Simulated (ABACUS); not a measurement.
# ZrPbO3 (P1) in ABACUS: convergence with radial spacing of the orbitals

Aim: find how far radial spacing of the orbitals must go before the results for ZrPbO3 settle, at LDA. This setting moves, with any that are tied to it; all else stays.

All numbers are computed with ABACUS 3.10.1; they aren't measurements. Logs are shortened: lines on timing, memory, paths and dates and some standing lists are left out, and cuts for length are marked.

### 1 The cell of the first run

The typed cell holds 5 atoms: a = 4.209 Å, b = 4.209 Å, c = 4.209 Å, α = 90.00°, β = 90.00°, γ = 90.00°.

The cell is a database's computed one.

The cell isn't the ideal one: atoms moved at random.

### 2 With radial spacing of the orbitals 0.08 bohr

Input file INPUT:

```
INPUT_PARAMETERS
suffix              ZrPbO3
calculation         scf
basis_type          lcao
pseudo_dir          ./
orbital_dir         ./
symmetry            1
dft_functional      pz
ecutwfc             100
pseudo_rcut         10
nspin               1
nbands              27
ks_solver           genelpa
smearing_method     mp
smearing_sigma      0.00734986
scf_thr             1e-07
scf_nmax            100
mixing_type         broyden
mixing_beta         0.7
cal_force           1
cal_stress          1
out_mul             1
lcao_dr             0.08
```

Input file STRU:

```
ATOMIC_SPECIES
Pb 207.2000 Pb.upf
Zr 91.2240 Zr.upf
O 15.9990 O.upf

NUMERICAL_ORBITAL
Pb_confined-atom_8au_3s3p3d1f.orb
Zr_confined-atom_8au_4s3p3d1f.orb
O_confined-atom_6au_3s3p2d1f.orb

LATTICE_CONSTANT
1.8897261246

LATTICE_VECTORS
4.2089330000 0.0000000000 0.0000000000
0.0000000000 4.2089330000 0.0000000000
0.0000000000 0.0000000000 4.2089330000

ATOMIC_POSITIONS
Direct

Pb
0.0
1
0.4948820000 0.4859320000 0.4946460000 1 1 1

Zr
0.0
1
0.0099410000 -0.0237720000 -0.0172990000 1 1 1

O
0.0
3
0.0116800000 0.4926970000 0.0015840000 1 1 1
-0.0271760000 -0.0118800000 0.5074750000 1 1 1
0.4799420000 -0.0045930000 -0.0315270000 1 1 1
```

Input file KPT:

```
K_POINTS
0
Gamma
4 4 4 0 0 0
```

Potentials or basis: PseudoDojo NC SR 0.4.1 LDA standard, TZDP LCAO (the cutoffs set its grid).

Run with:

```sh
$ OMP_NUM_THREADS=1 mpirun -np 4 abacus > log
```

Run time: 20 s. Hardware: 4 MPI ranks of AMD EPYC 9R45 (Zen 5), shared host; peak memory 0.8 GiB.

What came out:

* Free energy: -4643.6281 eV
* Pressure: -8.8 GPa
* Largest force: 1.259 eV/Å
* Band gap on the k mesh: 2.17 eV, indirect (least direct gap 2.31 eV)
* Mulliken charges: Pb +0.46; Zr +1.50; O -0.66, -0.65 e

### 3 With radial spacing of the orbitals 0.04 bohr

Edit INPUT of step 2 so:

```diff
@@ -22,2 +22,2 @@
 out_mul             1
-lcao_dr             0.08
+lcao_dr             0.04
```

STRU is that of step 2.

KPT is that of step 2.

Potentials or basis: PseudoDojo NC SR 0.4.1 LDA standard, TZDP LCAO (the cutoffs set its grid).

Run with:

```sh
$ OMP_NUM_THREADS=1 mpirun -np 4 abacus > log
```

It took 20 s on 4 MPI ranks of AMD EPYC 9R45 (Zen 5), shared host; peak memory 0.84 GiB.

Results:

```
Free energy            : -4643.6281 eV
Pressure               : -8.8 GPa
Largest force          : 1.259 eV/Å
Band gap on the k mesh : 2.17 eV, indirect (least direct gap 2.31 eV)
Mulliken charges       : Pb +0.46; Zr +1.50; O -0.66, -0.65 e
```

### 4 With radial spacing of the orbitals 0.02 bohr

Edit INPUT of step 3 so:

```diff
@@ -22,2 +22,2 @@
 out_mul             1
-lcao_dr             0.04
+lcao_dr             0.02
```

STRU is that of step 3.

KPT is that of step 3.

Run with:

```sh
$ OMP_NUM_THREADS=1 mpirun -np 4 abacus > log
```

It took 20 s on 4 MPI ranks of AMD EPYC 9R45 (Zen 5), shared host; peak memory 0.8 GiB.

The run converged. Its results:

```yaml
Free_energy: -4643.6281 eV
Pressure: -8.8 GPa
Largest_force: 1.259 eV/Å
Band_gap_on_the_k_mesh: 2.17 eV, indirect (least direct gap 2.31 eV)
Mulliken_charges: Pb +0.46; Zr +1.50; O -0.66, -0.65 e
```

### 5 With radial spacing of the orbitals 0.01 bohr

Edit INPUT of step 4 so:

```diff
@@ -22,2 +22,2 @@
 out_mul             1
-lcao_dr             0.02
+lcao_dr             0.01
```

STRU is that of step 4.

KPT is that of step 4.

Run with:

```sh
$ OMP_NUM_THREADS=1 mpirun -np 4 abacus > log
```

Run time: 20 s. Hardware: 4 MPI ranks of AMD EPYC 9R45 (Zen 5), shared host; peak memory 0.8 GiB.

Results (log left out):

* Free energy: -4643.6281 eV
* Pressure: -8.8 GPa
* Largest force: 1.259 eV/Å
* Band gap on the k mesh: 2.17 eV, indirect (least direct gap 2.31 eV)
* Mulliken charges: Pb +0.46; Zr +1.50; O -0.66, -0.65 e

### 6 With radial spacing of the orbitals 0.005 bohr

Edit INPUT of step 5 so:

```diff
@@ -22,2 +22,2 @@
 out_mul             1
-lcao_dr             0.01
+lcao_dr             0.005
```

STRU is that of step 5.

KPT is that of step 5.

Potentials or basis: PseudoDojo NC SR 0.4.1 LDA standard, TZDP LCAO (the cutoffs set its grid).

Run with:

```sh
$ OMP_NUM_THREADS=1 mpirun -np 4 abacus > log
```

running log:

```text
ABACUS v3.10.1

               Atomic-orbital Based Ab-initio Computation at UStc

 ------------------------------------------------------------------------------------

 READING GENERAL INFORMATION
                           global_out_dir = OUT.ZrPbO3/
                           global_in_card = INPUT
                               pseudo_dir = ./
                              orbital_dir = ./
                                    DSIZE = 4
                                    GSIZE = 1

 READING UNITCELL INFORMATION
                                    ntype = 3
                  lattice constant (Bohr) = 1.88973
              lattice constant (Angstrom) = 1

 READING ATOM TYPE 1
                               atom label = Pb
                      L=0, number of zeta = 3
                      L=1, number of zeta = 3
                      L=2, number of zeta = 3
                      L=3, number of zeta = 1
             number of atom for this type = 1

 READING ATOM TYPE 2
                               atom label = Zr
                      L=0, number of zeta = 4
                      L=1, number of zeta = 3
                      L=2, number of zeta = 3
                      L=3, number of zeta = 1
             number of atom for this type = 1

 READING ATOM TYPE 3
                               atom label = O
                      L=0, number of zeta = 3
                      L=1, number of zeta = 3
                      L=2, number of zeta = 2
                      L=3, number of zeta = 1
             number of atom for this type = 3

                        TOTAL ATOM NUMBER = 5
DIRECT COORDINATES
    atom                   x                   y                   z     mag                  vx                  vy                  vz
taud_Pb1            0.4948820000        0.4859320000        0.4946460000  0.0000        0.0000000000        0.0000000000        0.0000000000
taud_Zr1            0.0099410000        0.9762280000        0.9827010000  0.0000        0.0000000000        0.0000000000        0.0000000000
taud_O1            0.0116800000        0.4926970000        0.0015840000  0.0000        0.0000000000        0.0000000000        0.0000000000
taud_O2            0.9728240000        0.9881200000        0.5074750000  0.0000        0.0000000000        0.0000000000        0.0000000000
taud_O3            0.4799420000        0.9954070000        0.9684730000  0.0000        0.0000000000        0.0000000000        0.0000000000

                          Volume (Bohr^3) = 503.168
                             Volume (A^3) = 74.5617

 Lattice vectors: (Cartesian coordinate: in unit of a_0)
             +4.20893                  +0                  +0
                   +0            +4.20893                  +0
                   +0                  +0            +4.20893
 Reciprocal vectors: (Cartesian coordinate: in unit of 2 pi/a_0)
             +0.23759                  -0                  +0
                   -0            +0.23759                  -0
                   +0                  -0            +0.23759
 The esolver type has been set to : ksdft_lcao

[... 226 lines left out ...]
              searching radius is (Bohr)) = 20.9
         searching radius unit is (Bohr)) = 1.89
                         PeriodicBoundary = 1
                        Radius(unit:lat0) = 11.1
                                   glayer = [ 4, 4, 4 ]
                             glayer_minus = [ 3, 3, 3 ]

Find the coordinate range of the input atom(unit:lat0).
                                  min_tau = [ -12.6, -10.6, -12.6 ]
                                  max_tau = [ 16.7, 16.8, 16.8 ]
                                BoxNumber = [ 7, 7, 7 ]

 SETUP EXTENDED REAL SPACE GRID FOR GRID INTEGRATION
                          real space grid = [ 54, 54, 54 ]
                 big cell numbers in grid = [ 27, 27, 27 ]
             meshcell numbers in big cell = [ 2, 2, 2 ]
                        extended fft grid = [ 28, 28, 28 ]
                dimension of extened grid = [ 84, 84, 84 ]
                            UnitCellTotal = 125
              Atom number in sub-FFT-grid = 5
    Local orbitals number in sub-FFT-grid = 156
                                ParaV.nnr = 146680
                                 init_chg = atomic

 LCAO ALGORITHM --------------- ION=   1  ELEC=   1--------------------------------

 Density error is 0.140831122471
----------------------------------------------------------
     Energy           Rydberg                 eV
----------------------------------------------------------
 E_KohnSham     -340.5189063299      -4632.9974028146
 E_Harris       -334.6266220548      -4552.8287624372
 E_Fermi        0.6722868427         9.1469317518
----------------------------------------------------------
[... 124 lines left out ...]
 Density error is 8.09327693364e-08
----------------------------------------------------------
     Energy           Rydberg                 eV
----------------------------------------------------------
 E_KohnSham     -341.3002443494      -4643.6280519444
 E_KS(sigma->0) -341.3002726708      -4643.6284372770
 E_Harris       -341.3002419335      -4643.6280190738
 E_band         -10.9601799212       -149.1208980331
 E_one_elec     -68.3728288750       -930.2600610787
 E_Hartree      62.2401512729        846.8207016928
 E_xc           -84.0573963560       -1143.6595494865
 E_Ewald        -251.1102553555      -3416.5302990698
 E_entropy(-TS) 0.0000849642         0.0011559978
 E_descf        0.0000000000         0.0000000000
 E_exx          0.0000000000         0.0000000000
 E_Fermi        0.6600064799         8.9798488432
----------------------------------------------------------

 charge density convergence is achieved
 final etot is -4643.6280519 eV
 EFERMI = 8.9798488432 eV

 STATE ENERGY(eV) AND OCCUPATIONS    NSPIN == 1
 1/36 kpoint (Cartesian) = 0.0000 0.0000 0.0000 (2107 pws)
       1       -37.9336      0.0312500
       2       -16.2233      0.0312500
       3       -16.1889      0.0312500
       4       -16.1591      0.0312500
       5       -7.38514      0.0312500
       6       -7.07924      0.0312500
[... 164 lines left out ...]
      26        13.6471   -1.13878e-87
      27        14.9905   -1.46657e-87

[... levels at 30 further k points ...]

 correction force for each atom along direction 1 is 7.60885e-06
 correction force for each atom along direction 2 is 2.04937e-06
 correction force for each atom along direction 3 is 1.53323e-06
------------------------------------------------------------------------------------------
 TOTAL-FORCE (eV/Angstrom)
------------------------------------------------------------------------------------------
                       Pb1         0.1311218777        -0.1640270799         0.1011520511
                       Zr1        -0.9409783524         0.4727173201         0.6903301697
                        O1        -0.2081253665        -0.4327045405         0.1814908510
                        O2        -0.1262641753         0.0568763831        -1.2056585718
                        O3         1.1442460165         0.0671379173         0.2326855000
------------------------------------------------------------------------------------------

----------------------------------------------------------------
 TOTAL-STRESS (KBAR)
----------------------------------------------------------------
       -76.9913833444         0.8578678719         0.0322060309
         0.8578678719       -94.7432474396        -0.3211501990
         0.0322060309        -0.3211501990       -92.4436273786
----------------------------------------------------------------
 TOTAL-PRESSURE: -88.059419 KBAR

 --------------------------------------------
 !FINAL_ETOT_IS -4643.6280519444117090 eV
 --------------------------------------------
```

stdout:

```text
ABACUS v3.10.1

               Atomic-orbital Based Ab-initio Computation at UStc

 dft_functional readin is: pz
 dft_functional in pseudopot file is: SLAPWNOGXNOGC
 Please make sure this is what you need
[... 48 lines left out ...]
 GE13    -4.64362805e+03  -4.48568746e-10   8.0933e-08   1.31
----------------------------------------------------------------
 TOTAL-STRESS (KBAR)
----------------------------------------------------------------
       -76.9913833444         0.8578678719         0.0322060309
         0.8578678719       -94.7432474396        -0.3211501990
         0.0322060309        -0.3211501990       -92.4436273786
----------------------------------------------------------------
 TOTAL-PRESSURE: -88.059419 KBAR
```

mulliken.txt:

```text
 0
CALCULATE THE MULLIkEN ANALYSIS FOR EACH ATOM
 Total charge:	44
Decomposed Mulliken populations
0                             Zeta of Pb              Spin 1
s                                      0              2.0193
s                                      1              0.0923
s                                      2             -0.0089
SUM OVER M+Zeta                                       2.1027
[... 248 lines left out ...]
SUM OVER M+Zeta+L                                     6.6476

Total Charge on atom:                  O              6.6476
```

It took 19 s on 4 MPI ranks of AMD EPYC 9R45 (Zen 5), shared host; peak memory 0.8 GiB.

What came out:

```
Free energy            : -4643.6281 eV
Pressure               : -8.8 GPa
Largest force          : 1.259 eV/Å
Band gap on the k mesh : 2.17 eV, indirect (least direct gap 2.31 eV)
Mulliken charges       : Pb +0.46; Zr +1.50; O -0.66, -0.65 e
```

### 7 Summary

| radial spacing of the orbitals | energy less the tightest run, at zero smearing (meV/atom) | SCF cycles | CPU time (s) |
| --- | --- | --- | --- |
| 0.08 bohr | 0.00 | 13 | 80 |
| 0.04 bohr | 0.00 | 13 | 80 |
| 0.02 bohr | 0.00 | 13 | 78 |
| 0.01 bohr | 0.00 | 13 | 78 |
| 0.005 bohr | 0.00 | 13 | 77 |

Against the tightest run, the energy stays within 1 meV/atom from 0.08 bohr on. The tightest run that finished is the yardstick and may itself not be fully converged.

Caveats: the atomic orbitals were generated for these runs and aren't a published set; spin-orbit coupling is left out, which as a rule narrows the gap of such compounds by several tenths of an eV; the basis of atomic orbitals isn't converged, which shifts pressures, moduli and gaps.
